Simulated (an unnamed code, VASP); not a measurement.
## One calculation of Si, two programs

```
Si
1.0
     0.00000    1.67000    1.67000
     1.67000    0.00000    1.67000
     1.67000    1.67000    0.00000
Si
1
Cartesian
  0.0000 0.0000 0.0000
```

This isn't the form of Si at room conditions, which is diamond.

Alike in both runs: task relaxation of cell and atoms; functional PBE; k mesh 22 × 22 × 22; occupations fermi-dirac, width 0.05 eV; no spin polarisation.

|  | VASP | unnamed code |
| --- | --- | --- |
| version | VASP 6.6.1 | unnamed code |
| potentials or method | VASP PAW PBE potentials, release 64 (Si) | plane waves, PAW |
| plane-wave cutoff (eV) | 600 | 420 |
| valence electrons in the cell | 4 | 4 |

The unnamed code gave:

- relaxed volume (Å³/atom): 14.46
- relaxed cell length with the largest relative difference (Å): 2.735
- energy change over the relaxation (meV/atom): -1027

**Question.** Estimate VASP's values.

**Answer.** Relaxed volume (Å³/atom): 14.46; relaxed cell length with the largest relative difference (Å): 2.735; energy change over the relaxation (meV/atom): -1020.

Caveats: the volume moved by over 15 % (VASP); the volume moved by +55 % from the deposited cell, more than functionals usually miss. PBE usually gives volumes a little too large and moduli too small. Zero-point motion and thermal expansion aren't in these numbers.
